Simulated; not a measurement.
# SiBr4: core levels

Wanted: core-level energies of SiBr4, as photoemission would probe them. The cell is a COD entry (perhaps calculated rather than measured). Planned: a relaxation, then core holes.

Computed with an electronic-structure code (DFT, PBE, plane-wave PAW, default files, scalar-relativistic, unless a step's input says otherwise).

1 further run of the same task is left out (it didn't finish).

### Step 1. The starting structure

Symmetry: P2_1/c, No. 14, monoclinic system. Conventional cell: a = 10.132 Å, b = 6.700 Å, c = 10.239 Å, α = 90.00°, β = 102.66°, γ = 90.00°. Si (site symmetry 1) has 4 Br at 2.17 Å as nearest neighbours. Br (site symmetry 1) is surrounded by 1 Si at 2.17 Å.

Structure file:

```xyz
20
Lattice="10.1319 0.0000 0.0000 0.0000 6.7002 0.0000 -2.2449 0.0000 9.9898" Properties=species:S:1:pos:R:3 pbc="T T T"
Si    1.0519    3.8848    6.4014
Si    5.7127    0.5347    8.5832
Si    6.8351    2.8154    3.5883
Si    2.1743    6.1655    1.4066
Br    0.6323    5.9390    5.8243
Br    6.1323    2.5889    9.1603
Br    7.2547    0.7612    4.1654
Br    1.7548    4.1113    0.8294
Br    1.9238    2.8221    4.7173
Br    7.0857    6.1722    0.2776
Br    5.9632    3.8781    5.2725
Br    0.8014    0.5280    9.7121
Br   -0.7977    2.9075    6.9965
Br    7.5622    6.2576    7.9882
Br    8.6847    3.7927    2.9933
Br    0.3248    0.4426    2.0016
Br    2.4473    3.8711    8.0689
Br    4.3173    0.5210    6.9157
Br    5.4397    2.8291    1.9208
Br    3.5697    6.1792    3.0741
```

### Step 2. Relaxing the atoms in the given cell

Contents of input.yaml:

```yaml
crystal:
  lattice:
    - [10.1319, 0.0, 0.0]
    - [0.0, 6.7002, 0.0]
    - [-2.2448813154, 0.0, 9.9897738258]
  atoms:
    - { symbol: Si, position: [0.2458, 0.5798, 0.6408] }
    - { symbol: Si, position: [0.7542, 0.0798, 0.8592] }
    - { symbol: Si, position: [0.7542, 0.4202, 0.3592] }
    - { symbol: Si, position: [0.2458, 0.9202, 0.1408] }
    - { symbol: Br, position: [0.191587, 0.886384, 0.583029] }
    - { symbol: Br, position: [0.808413, 0.386384, 0.916971] }
    - { symbol: Br, position: [0.808413, 0.113616, 0.416971] }
    - { symbol: Br, position: [0.191587, 0.613616, 0.083029] }
    - { symbol: Br, position: [0.2945, 0.421193, 0.472209] }
    - { symbol: Br, position: [0.7055, 0.921193, 0.027791] }
    - { symbol: Br, position: [0.7055, 0.578807, 0.527791] }
    - { symbol: Br, position: [0.2945, 0.078807, 0.972209] }
    - { symbol: Br, position: [0.076449, 0.433943, 0.700362] }
    - { symbol: Br, position: [0.923551, 0.933943, 0.799638] }
    - { symbol: Br, position: [0.923551, 0.566057, 0.299638] }
    - { symbol: Br, position: [0.076449, 0.066057, 0.200362] }
    - { symbol: Br, position: [0.420504, 0.577761, 0.80772] }
    - { symbol: Br, position: [0.579496, 0.077761, 0.69228] }
    - { symbol: Br, position: [0.579496, 0.422239, 0.19228] }
    - { symbol: Br, position: [0.420504, 0.922239, 0.30772] }
kpoints:
  mp_grid: { grid: [3, 4, 3] }
scf:
  occupations: { method: fermi_dirac, width: 0.02 }
hamiltonian:
  xc: pbe
  pseudopotentials: { kind: paw }
output:
  forces: true
  stress: true
  populations: true
  efg: { quadrupole_moments_barn: { Br: 0.2579 }, contact_densities: true }
  write_density: true
  write_potential: true
  elf: true
  volumetric_format: npy
relax:
  f_tol: 0.02
  max_steps: 60
```

Command:

```console
$ dft run input.yaml --threads 1 --pin off --max-ram 3072MiB --backend cpu --events-out ev --progress --plain --runs-dir out
```

Output:

```text
Warning: output.stress: scf.convergence.dr2_threshold = 1e-7 eV (the SCF's general default) is looser than the 2e-9 eV advised for a printed stress (1e-10 eV for each atom of the cell: 20). What an SCF threshold leaves in a stress goes as its square root, and in the free energy as the threshold itself, and one threshold admits the most on a small cell: of the crystals measured, under no hybrid functional and no lock of the moments, on runs that ended without the residual-converged pass, on stresses that held no estimate of that error, the worst erred by over 100 MPa in a component at 1e-7 eV an atom and by under 5 at 1e-10. Every solve of this run answers to scf.convergence.dr2_threshold, and the tensor of one is reported: a single SCF on the reported geometry and on this run's grids (its basis.xc_grid and basis.ecutrho_ratio typed), with scf.convergence.dr2_threshold at 2e-9 eV or tighter, prints it and tightens no other solve. Else set scf.convergence.dr2_threshold to 2e-9 eV or tighter. The threshold is an SCF's pass mark: one that does not reach it within its budget of iterations ends unconverged, or closes short of it on a stop that the run arms, and scf.convergence.dr2_threshold's page says what that costs each kind of run
Warning: RAYON_NUM_THREADS=1 ignored (pool sized by the plan → 1); use --threads N
Engine: dft, aarch64-unknown-linux-gnu
Pseudopotentials: kind: paw
Pseudopotential: Si, paw, valence charge 4, recommended cutoff 420 eV (normal), Si.paw
Pseudopotential: Br, paw, valence charge 7, recommended cutoff 420 eV (normal), Br.paw
Functional definition: PBE
  parameter kappa = 0.804
  parameter beta = 0.06672455060314922
  exchange = pbe_x(kappa = kappa, mu = beta*pi^2/3)
  correlation = pbe_c(beta = beta)
Crystal: 20 atoms, lattice volume = 678.163 Å³
Basis set: ecut = 420 eV, 13227 PW (Γ), exchange–correlation on 144×90×144 points (8 copies of the dense FFT grid, shifted against one another)
Bands: 84, of which v1, the nominal top of the filled ones, is band 64 counted from 1 (63 counted from 0)
Symmetry: 4 space group operations
Space group: P21/c (ITA 14), of the structure as read, at distance tolerance 8.8e-5 Å
k-points: 15 of 36
Non-local potential: Si, projectors of the file, l = 0: 2, l = 1: 2, l = 2: 2
Non-local potential: Br, projectors of the file, l = 0: 2, l = 1: 2, l = 2: 2
PAW form: soft (Blöchl's): semilocal exchange-correlation on the pseudo side does not see the compensation charge
PAW one-centre angular grid: Si, 110 points (default); XC on 64 Gauss nodes
PAW one-centre angular grid: Br, 110 points (default); XC on 64 Gauss nodes
Initial density: superposition of atomic densities (neutral atoms: chi_scale 0, normalization atom), corrected by the library's trained network
Initial wavefunctions: pseudopotential atomic-orbital guess
Functional: x = pbe(κ = 0.804, μ = 0.2195149727645171), c = pbe(β = 0.06672455060314922)
SCF iter   1: F=—  HF=-47090.094283 eV  |F-HF|=—  |Δ(HF+E_count)|=         —  Δρ=6.76e-4  dr2=3.08e-3  ethr=1.77e-3  ⟨swp⟩=8.5  Hψ=6610  notcnv=0  defer=57
preconditioner: auto → Resta (q_TF=auto, 2.066 Å⁻¹)  ε∞=3.1  [insulator: Δε(μ)=4.277 eV  Ē_g=11.067 eV  σ=0.020 eV  W_gap=1.00  n_scr=96 (ndim 8)  ℏωp=16.1 eV  f_vac=0.036  D(μ)=0.00/eV (n_scr^D=0)  ε∞_Penn≈3.1]
SCF iter   2: F=—  HF=-47090.093823 eV  |F-HF|=—  |Δ(HF+E_count)|=   4.60e-4  Δρ=3.36e-4  dr2=8.58e-4  ethr=2.41e-6  ⟨swp⟩=3.3  Hψ=3152  notcnv=0  defer=240
SCF iter   3: F=—  HF=-47090.094299 eV  |F-HF|=—  |Δ(HF+E_count)|=   4.76e-4  Δρ=1.71e-4  dr2=1.23e-4  ethr=6.71e-7  ⟨swp⟩=2.0  Hψ=1518  notcnv=0  defer=240
SCF iter   4: F=—  HF=-47090.094630 eV  |F-HF|=—  |Δ(HF+E_count)|=   3.31e-4  Δρ=3.83e-5  dr2=1.77e-5  ethr=9.61e-8  ⟨swp⟩=2.0  Hψ=1980  notcnv=0  defer=240
iter 5 did not close the SCF: its close was put off for the readings that it lacked (scf_convergence_deferred on its scf_iter line)
SCF iter   5: F=-47090.094644 eV  HF=-47090.094644 eV  |F-HF|=2.37e-7  |Δ(HF+E_count)|=   1.36e-5  Δρ=8.97e-6  dr2=1.10e-6  ethr=1.38e-8  ⟨swp⟩=2.0  Hψ=1666  notcnv=0  defer=240
SCF iter   6: F=-47090.094645 eV  HF=-47090.094645 eV  |F-HF|=1.32e-8  |Δ(HF+E_count)|=   7.58e-7  Δρ=1.63e-6  dr2=3.14e-8  ethr=8.63e-10  ⟨swp⟩=8.0  Hψ=9533  notcnv=0
SCF 1 converged in 6 iterations: F = -47090.094645 eV  dr2 = 3.14e-8
relax step   1: F+E_penalty+E_count = -47090.09464480 eV  Δ(F+E_penalty+E_count) = +0.000e0 eV  max|allowed force component| = 5.766e-1 eV/Å  Δτ_max = 0.0000 Å  (6 SCF iters, dr2 threshold 1.00e-5 eV, accepted)
[... from here on, the SCF cycles and remarks between the steps are left out ...]
relax step   2: F+E_penalty+E_count = -47090.19662583 eV  Δ(F+E_penalty+E_count) = -1.020e-1 eV  max|allowed force component| = 9.624e-2 eV/Å  Δτ_max = 0.1937 Å  (6 SCF iters, dr2 threshold 2.08e-5 eV, accepted)
relax step   3: F+E_penalty+E_count = -47090.26628002 eV  Δ(F+E_penalty+E_count) = -6.965e-2 eV  max|allowed force component| = 2.156e-2 eV/Å  Δτ_max = 0.1160 Å  (6 SCF iters, dr2 threshold 5.79e-7 eV, accepted)
relax step   4: F+E_penalty+E_count = -47090.26722687 eV  Δ(F+E_penalty+E_count) = -9.468e-4 eV  max|allowed force component| = 1.853e-2 eV/Å  Δτ_max = 0.0122 Å  (5 SCF iters, accepted)
relax step   5: F+E_penalty+E_count = -47090.26816380 eV  Δ(F+E_penalty+E_count) = -9.369e-4 eV  max|allowed force component| = 1.315e-2 eV/Å  Δτ_max = 0.0167 Å  (5 SCF iters, accepted)
relax step   6: F+E_penalty+E_count = -47090.26920238 eV  Δ(F+E_penalty+E_count) = -1.039e-3 eV  max|allowed force component| = 1.232e-2 eV/Å  Δτ_max = 0.0130 Å  (5 SCF iters, accepted)
relax step   7: F+E_penalty+E_count = -47090.27046973 eV  Δ(F+E_penalty+E_count) = -1.267e-3 eV  max|allowed force component| = 9.781e-3 eV/Å  Δτ_max = 0.0259 Å  (6 SCF iters, accepted)
NSCF: frozen V_eff on 15 k-points
the band table was solved once a step of the walk had ended and its energy, with any forces and stress, was formed, with the checks that follow a solve (8442 applications of the Hamiltonian). They found nothing against the state; the energy, forces and stress were not computed again (output.eigenvalues in the input reference)
SCF converged after 6 iterations
Free energy (F): -47090.270470 eV
Harris-Foulkes:  -47090.270470 eV  (|F-HF|=9.79e-9)
Internal energy: -47090.270470 eV  (E = F + TS)
E sigma→0 (E₀):  -47090.270470 eV
Fermi energy:    2.713033 eV
--- Per-component energies (eV) ---
  E_band       = -532.094714
  E_kinetic    = 2294.900633
  E_local      = -4398.018597  (includes V_loc(G=0)·N_el)
  E_nonlocal   = 1224.883817
  E_hartree    = 1188.813173
  E_xc         = -4445.048248
  E_vxc        = -1834.000280  (∫ρ·V_xc dr)
  E_paw        = -37999.125108  (= ΣΔE_a)
  E_vpaw       = -197.486477  (= ΣTr[D̂ρ^β])
  E_aug_tail   = 0.000020  (compensation charges beyond the density's cutoff)
  E_ewald      = -4956.676160
  E_smearing   = -0.000000  (= −TS)
  E_closure    = -0.000000  (closes the sum)
  Σ components = -47090.270470   (vs F -47090.270470, Δ=0.00e0)
--- Forces (eV/Å), atoms counted from 1 ---
  atom   1  Si    -0.00257022    -0.00644608    -0.00356661
  atom   2  Si     0.00257022    -0.00644608     0.00356661
  atom   3  Si     0.00257022     0.00644608     0.00356661
  atom   4  Si    -0.00257022     0.00644608    -0.00356661
  atom   5  Br    -0.00140573    -0.00322376     0.00128759
  atom   6  Br     0.00140573    -0.00322376    -0.00128759
  atom   7  Br     0.00140573     0.00322376    -0.00128759
  atom   8  Br    -0.00140573     0.00322376     0.00128759
  atom   9  Br    -0.00436032     0.00276562     0.00720276
  atom  10  Br     0.00436032     0.00276562    -0.00720276
  atom  11  Br     0.00436032    -0.00276562    -0.00720276
  atom  12  Br    -0.00436032    -0.00276562     0.00720276
  atom  13  Br     0.00978106     0.00258766    -0.00258754
  atom  14  Br    -0.00978106     0.00258766     0.00258754
  atom  15  Br    -0.00978106    -0.00258766     0.00258754
  atom  16  Br     0.00978106    -0.00258766    -0.00258754
  atom  17  Br    -0.00380855    -0.00254049    -0.00253483
  atom  18  Br     0.00380855    -0.00254049     0.00253483
  atom  19  Br     0.00380855     0.00254049     0.00253483
  atom  20  Br    -0.00380855     0.00254049    -0.00253483
  max |Σ_I F_I| component: 3.04e-18 eV/Å
--- Stress (GPa, compression-positive) ---
        1.115664      -0.000000       0.027629
       -0.000000       1.124741      -0.000000
        0.027629      -0.000000       1.140046
  P = ⅓ Tr σ = 1.1268 GPa (11.268 kbar)
--- PAW observables at the nuclei: V_zz in 10²¹ V/m², potentials from the cell's mean, atoms counted from 1 ---
  atom   1  Si V_zz =    +0.051634   η = 0.8033   by run symmetry: allowed
            electrostatic potential = -1352.185143 V   contact ρ = 12808.535975 e/Å³
  atom   2  Si V_zz =    +0.051634   η = 0.8033   by run symmetry: allowed
            electrostatic potential = -1352.185143 V   contact ρ = 12808.535975 e/Å³
  atom   3  Si V_zz =    +0.051634   η = 0.8033   by run symmetry: allowed
            electrostatic potential = -1352.185143 V   contact ρ = 12808.535975 e/Å³
  atom   4  Si V_zz =    +0.051634   η = 0.8033   by run symmetry: allowed
            electrostatic potential = -1352.185143 V   contact ρ = 12808.535975 e/Å³
  atom   5  Br V_zz =   +50.552889   η = 0.0117   by run symmetry: allowed   C_q = +315.2475 MHz
            electrostatic potential = -4903.730735 V   contact ρ = 293245.849270 e/Å³
  atom   6  Br V_zz =   +50.552889   η = 0.0117   by run symmetry: allowed   C_q = +315.2475 MHz
            electrostatic potential = -4903.730735 V   contact ρ = 293245.849270 e/Å³
  atom   7  Br V_zz =   +50.552889   η = 0.0117   by run symmetry: allowed   C_q = +315.2475 MHz
            electrostatic potential = -4903.730735 V   contact ρ = 293245.849270 e/Å³
  atom   8  Br V_zz =   +50.552889   η = 0.0117   by run symmetry: allowed   C_q = +315.2475 MHz
            electrostatic potential = -4903.730735 V   contact ρ = 293245.849270 e/Å³
  atom   9  Br V_zz =   +50.756048   η = 0.0241   by run symmetry: allowed   C_q = +316.5144 MHz
            electrostatic potential = -4903.759963 V   contact ρ = 293245.884162 e/Å³
  atom  10  Br V_zz =   +50.756048   η = 0.0241   by run symmetry: allowed   C_q = +316.5144 MHz
            electrostatic potential = -4903.759963 V   contact ρ = 293245.884162 e/Å³
  atom  11  Br V_zz =   +50.756048   η = 0.0241   by run symmetry: allowed   C_q = +316.5144 MHz
            electrostatic potential = -4903.759963 V   contact ρ = 293245.884162 e/Å³
  atom  12  Br V_zz =   +50.756048   η = 0.0241   by run symmetry: allowed   C_q = +316.5144 MHz
            electrostatic potential = -4903.759963 V   contact ρ = 293245.884162 e/Å³
  atom  13  Br V_zz =   +50.316417   η = 0.0171   by run symmetry: allowed   C_q = +313.7729 MHz
            electrostatic potential = -4903.737561 V   contact ρ = 293246.009703 e/Å³
  atom  14  Br V_zz =   +50.316417   η = 0.0171   by run symmetry: allowed   C_q = +313.7729 MHz
            electrostatic potential = -4903.737561 V   contact ρ = 293246.009703 e/Å³
  atom  15  Br V_zz =   +50.316417   η = 0.0171   by run symmetry: allowed   C_q = +313.7729 MHz
            electrostatic potential = -4903.737561 V   contact ρ = 293246.009703 e/Å³
  atom  16  Br V_zz =   +50.316417   η = 0.0171   by run symmetry: allowed   C_q = +313.7729 MHz
            electrostatic potential = -4903.737561 V   contact ρ = 293246.009703 e/Å³
  atom  17  Br V_zz =   +50.822205   η = 0.0274   by run symmetry: allowed   C_q = +316.9270 MHz
            electrostatic potential = -4903.755727 V   contact ρ = 293245.801162 e/Å³
  atom  18  Br V_zz =   +50.822205   η = 0.0274   by run symmetry: allowed   C_q = +316.9270 MHz
            electrostatic potential = -4903.755727 V   contact ρ = 293245.801162 e/Å³
  atom  19  Br V_zz =   +50.822205   η = 0.0274   by run symmetry: allowed   C_q = +316.9270 MHz
            electrostatic potential = -4903.755727 V   contact ρ = 293245.801162 e/Å³
  atom  20  Br V_zz =   +50.822205   η = 0.0274   by run symmetry: allowed   C_q = +316.9270 MHz
            electrostatic potential = -4903.755727 V   contact ρ = 293245.801162 e/Å³
--- Band table (eV; the first three rows and the last of 15) ---
  k-point 0: bands = ["-13.7928", "-13.6290", "-13.6275", "-13.5982", "-12.8229", "-12.7921", "-12.7906", "-12.7510", "-12.7421", "-12.7127", "-12.6974", "-12.6920", "-12.6911", "-12.6667", "-12.6622", "-12.6585", "-5.8817", "-5.7473", "-5.7346", "-5.7101", "-2.9177", "-2.7814", "-2.7425", "-2.6854", "-2.6778", "-2.6398", "-2.6051", "-2.5636", "-2.5620", "-2.5452", "-2.4383", "-2.3406", "-1.0891", "-1.0340", "-0.9513", "-0.8810", "-0.8714", "-0.7637", "-0.7033", "-0.6776", "-0.5929", "-0.4906", "-0.3866", "-0.2879", "-0.2784", "-0.1985", "-0.1846", "-0.1759", "-0.0905", "0.0034", "0.0047", "0.1952", "0.2210", "0.3130", "0.3529", "0.3675", "0.3732", "0.3768", "0.4894", "0.5076", "0.5289", "0.6097", "0.6158", "0.6462", "4.6822", "4.9670", "5.0695", "5.1135", "6.3839", "6.3983", "6.4240", "6.5049", "6.5846", "6.6423", "6.7484", "6.8257", "6.8766", "6.9583", "7.0465", "7.1042", "7.6210", "8.6023", "8.9266", "8.9631"]
[... 3 lines left out ...]
--- Relaxed structure (7 steps of the walk, 7 accepted, 0 SCFs on fresh bases) ---
  F+E_penalty+E_count = -47090.27046973 eV   max|allowed force component| = 9.781e-3 eV/Å
  atoms:
    - { symbol: Si, position: [0.251398870124404, 0.5749646669233585, 0.640923143564123] }
    - { symbol: Si, position: [0.7486011298755961, 0.07496466692335857, 0.8590768564358767] }
    - { symbol: Si, position: [0.7486011298755961, 0.4250353330766413, 0.3590768564358769] }
    - { symbol: Si, position: [0.251398870124404, 0.9250353330766412, 0.140923143564123] }
    - { symbol: Br, position: [0.19251678868020636, 0.8863766184428848, 0.5855150974114155] }
    - { symbol: Br, position: [0.8074832113197936, 0.38637661844288507, 0.9144849025885842] }
    - { symbol: Br, position: [0.8074832113197936, 0.11362338155711486, 0.41448490258858417] }
    - { symbol: Br, position: [0.1925167886802064, 0.6136233815571149, 0.08551509741141568] }
    - { symbol: Br, position: [0.30268840073710046, 0.419832238666975, 0.46850192512119937] }
    - { symbol: Br, position: [0.6973115992628994, 0.919832238666975, 0.03149807487880038] }
    - { symbol: Br, position: [0.6973115992628995, 0.5801677613330247, 0.5314980748788004] }
    - { symbol: Br, position: [0.30268840073710046, 0.08016776133302483, 0.9685019251211994] }
    - { symbol: Br, position: [0.08067812001626905, 0.4205382793605198, 0.6996397957793651] }
    - { symbol: Br, position: [0.9193218799837307, 0.9205382793605196, 0.8003602042206346] }
    - { symbol: Br, position: [0.9193218799837308, 0.5794617206394801, 0.30036020422063475] }
    - { symbol: Br, position: [0.08067812001626909, 0.07946172063948014, 0.19963979577936514] }
    - { symbol: Br, position: [0.42874239249684326, 0.5720146975778103, 0.8103948883998672] }
    - { symbol: Br, position: [0.5712576075031566, 0.0720146975778105, 0.6896051116001322] }
    - { symbol: Br, position: [0.5712576075031567, 0.4279853024221894, 0.18960511160013235] }
    - { symbol: Br, position: [0.4287423924968434, 0.9279853024221892, 0.31039488839986756] }
--- Löwdin populations: 20 sites ---
  site symbol       q [e]
     0     Si      3.3079
     1     Si      3.3079
     2     Si      3.3079
     3     Si      3.3079
     4     Br      7.0947
     5     Br      7.0947
     6     Br      7.0947
     7     Br      7.0947
     8     Br      7.0915
     9     Br      7.0915
    10     Br      7.0915
    11     Br      7.0915
    12     Br      7.0942
    13     Br      7.0942
    14     Br      7.0942
    15     Br      7.0942
    16     Br      7.0951
    17     Br      7.0951
    18     Br      7.0951
    19     Br      7.0951
  spilling = 0.009892 (of n_electrons = 128.000000)
```

It took 7.3 min on 1 thread of Arm Neoverse V1, shared host; peak memory 1.2 GiB.

Relaxation path:

```csv
step,energy change (eV),largest force component (eV/Å)
1,0.0000,0.577
2,-0.1020,0.096
3,-0.1716,0.022
4,-0.1726,0.019
5,-0.1735,0.013
6,-0.1746,0.012
7,-0.1758,0.010
```

Atom 14 and its like (Br) moved farthest, 0.100 Å; the mean move was 0.076 Å.

At the end: gap on the mesh 3.97 eV, largest force 0.010 eV/Å, pressure 1.1 GPa.

Site by site (atoms counted from 1):

```tsv
site	atoms	first shell	V_zz (10²¹ V/m²)	η	C_Q (MHz)
Si	1, 2, 3, 4	4 Br at 2.21 Å	0.052	0.80	–
Br5	5, 6, 7, 8	1 Si at 2.21 Å	50.6	0.01	315 (⁸¹Br)
Br9	9, 10, 11, 12	1 Si at 2.21 Å	50.8	0.02	317 (⁸¹Br)
Br13	13, 14, 15, 16	1 Si at 2.21 Å	50.3	0.02	314 (⁸¹Br)
Br17	17, 18, 19, 20	1 Si at 2.21 Å	50.8	0.03	317 (⁸¹Br)
```

C_Q = eQV_zz/h, which is 24.18 MHz for Q = 1 b and V_zz = 10²¹ V/m²; η = (V_xx − V_yy)/V_zz. Q values from Pyykkö, Mol. Phys. 116, 1328 (2018). A dash under C_Q marks elements without a common quadrupolar isotope.

Direction of the V_zz axis (Cartesian unit vector):

```csv
site,atom,x,y,z
Si,1,0.54,0.83,-0.14
Br5,5,-0.22,0.94,-0.25
Br9,9,-0.41,0.48,0.78
Br13,13,0.84,0.47,-0.26
Br17,17,0.64,-0.01,0.77
```

Density in a lattice plane of the grid's cell (edges 10.13 and 10.24 Å, at 0.072 of the third edge), which holds Si and Br.

Values in e/Å³, 12 rows by 12 columns:
```
0.06 0.02 0.17 1.16 1.08 0.15 0.01 0.06 0.29 0.35 0.24 0.12
0.21 0.03 0.04 0.15 0.09 0.02 0.04 0.17 0.43 0.13 0.47 0.50
0.11 0.02 0.01 0.02 0.01 0.03 0.51 1.13 0.80 0.22 0.24 0.39
0.02 0.02 0.08 0.08 0.02 0.08 1.02 0.61 0.51 0.04 0.04 0.05
0.01 0.05 0.19 0.14 0.03 0.04 0.28 0.39 0.07 0.02 0.05 0.03
0.02 0.03 0.07 0.04 0.01 0.01 0.02 0.02 0.03 0.31 0.76 0.21
0.02 0.01 0.02 0.01 0.03 0.11 0.08 0.02 0.12 1.16 0.78 0.37
0.04 0.16 0.12 0.03 0.14 0.59 0.30 0.04 0.10 0.69 0.66 0.09
0.43 1.16 0.76 0.13 0.21 0.39 0.14 0.02 0.02 0.05 0.04 0.03
0.93 0.69 0.76 0.23 0.15 0.07 0.02 0.01 0.03 0.05 0.02 0.06
0.22 0.32 0.18 0.38 0.46 0.13 0.02 0.05 0.29 0.29 0.06 0.03
0.02 0.02 0.14 1.09 0.84 0.39 0.03 0.10 0.47 0.39 0.09 0.02
```
Columns run along the first of these edges and rows up along the second, over one cell in 12 and 12 even steps from the bottom left corner. Atoms in the plane (fractional): Si at (0.75, 0.86), Br at (0.30, 0.97), Br at (0.08, 0.20), Br at (0.57, 0.69).

ELF in the same plane.

Values, 12 rows by 12 columns:
```
0.41 0.02 0.73 0.82 0.76 0.70 0.01 0.14 0.59 0.45 0.37 0.34
0.80 0.05 0.25 0.67 0.48 0.02 0.23 0.44 0.67 0.24 0.74 0.76
0.65 0.01 0.01 0.01 0.01 0.23 0.89 0.60 0.83 0.37 0.58 0.84
0.03 0.03 0.39 0.56 0.05 0.40 0.78 0.09 0.82 0.07 0.18 0.34
0.01 0.21 0.62 0.62 0.06 0.10 0.72 0.86 0.39 0.03 0.21 0.09
0.03 0.13 0.38 0.17 0.01 0.01 0.02 0.03 0.07 0.86 0.91 0.81
0.05 0.01 0.01 0.01 0.09 0.64 0.50 0.02 0.69 0.80 0.19 0.86
0.09 0.76 0.64 0.04 0.60 0.90 0.83 0.06 0.55 0.90 0.90 0.46
0.83 0.55 0.82 0.22 0.54 0.80 0.66 0.02 0.04 0.25 0.19 0.03
0.90 0.13 0.80 0.39 0.27 0.10 0.03 0.01 0.14 0.25 0.04 0.27
0.82 0.74 0.31 0.66 0.72 0.50 0.02 0.30 0.83 0.80 0.25 0.08
0.02 0.02 0.41 0.69 0.14 0.87 0.03 0.59 0.78 0.66 0.19 0.02
```
Columns run along the first of these edges and rows up along the second, over one cell in 12 and 12 even steps from the bottom left corner. Atoms in the plane (fractional): Si at (0.75, 0.86), Br at (0.30, 0.97), Br at (0.08, 0.20), Br at (0.57, 0.69).

Both are smooth fields of the valence electrons: close to the nuclei they are not physical.

The highest ELF values outside the cores: 0.92 beside Br, off the lines to its neighbours, 0.9 Å from Br; 0.86 on the Si–Br line, 1.0 Å from Si.

(Part 1 of 2 ends here.)
